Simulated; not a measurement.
**KF (Carobbiite): the effect of functional**

The system is KF (Carobbiite).

```
K F
1.0
     0.00000    2.61731    2.61731
     2.61731    0.00000    2.61731
     2.61731    2.61731    0.00000
K F
1 1
Cartesian
  0.0000 0.0000 0.0000
  2.6173 2.6173 2.6173
```

The cell isn't the ideal one: volume scaled by 0.94.

Alike in all runs:

- Program: an electronic-structure code
- Task: single point
- Potentials or basis: all-electron LAPW, scalar-relativistic
- Basis error allowed: 0.001 eV/atom
- k mesh: 9 × 9 × 9
- Occupations: fermi-dirac, width 0.05 eV
- Spin: no spin polarisation

| functional | cutoff | gap on the mesh (eV) | pressure (GPa) |
| --- | --- | --- | --- |
| LDA | 211 eV (chosen from the basis error) | ? | ? |
| PBEsol | 212 eV (chosen from the basis error) | 6.36 | 1.5 |
| r2SCAN | 213 eV (chosen from the basis error) | 7.18 | 1.9 |

Problem. What does the run with functional LDA give?

Solution. gap on the mesh 6.13 eV; pressure -1.6 GPa.

Caveats: an odd mesh through Γ misses points on the zone boundary, where band edges often lie.

Runs at the PBE level aren't shown here.

Wall-clock times with 2 atoms in the input: LDA single point, 4.3 s; PBEsol single point, 5.5 s; r2SCAN single point, 5.9 s. They ran on one thread of AMD EPYC 7R43 (Zen 3). Each time covers all that its run computed. The hosts were shared, so the times are rough. The program was a development build.
